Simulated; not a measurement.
LaNiC2, 4 atoms in the cell. Symmetry: Amm2, No. 38, orthorhombic system. Conventional cell: a = 3.997 Å, b = 4.539 Å, c = 6.119 Å, α = 90.00°, β = 90.00°, γ = 90.00°. Around La (site symmetry mm2) lie 8 C at 2.80 to 2.83 Å and 6 Ni at 3.10 to 3.11 Å. Ni (site symmetry mm2) is surrounded by 4 C at 1.97 to 2.02 Å. C (site symmetry m) is surrounded by 1 C at 1.36 Å. The cell is a database's computed one.

| Quantity | Value |
| --- | --- |
| Program | unnamed code |
| Task | relaxation of cell and atoms |
| Functional | revPBE |
| Potentials or basis | built-in PAW |
| Cutoff | 420 eV (not typed: the program's choice for these potentials) |
| k mesh | 7 × 7 × 7 |
| Occupations | fermi-dirac, width 0.05 eV |
| Spin | collinear spin, ferromagnetic start |
| Starting moments | [0.0, 1.0, 0.0, 0.0] μB |

Potentials or basis: built-in PAW.

Run with:

```sh
$ dft run input.yaml --threads 2 --pin off --max-ram 5632MiB --backend cpu --events-out ev --progress --plain --runs-dir out
```

Hardware: 2 threads of Intel(R) Xeon(R) Platinum 8175M CPU @ 2.50GHz (Skylake/Cascade Lake), with other jobs on the host.

Question: Estimate the wall time of this run.

Answer: Wall time 95 s on 2 threads of Intel(R) Xeon(R) Platinum 8175M CPU @ 2.50GHz (Skylake/Cascade Lake), on a shared host, peak memory 0.55 GiB. Counts: scf iterations 91, plane waves 1117, k points 64, bands 23, ion steps 9.
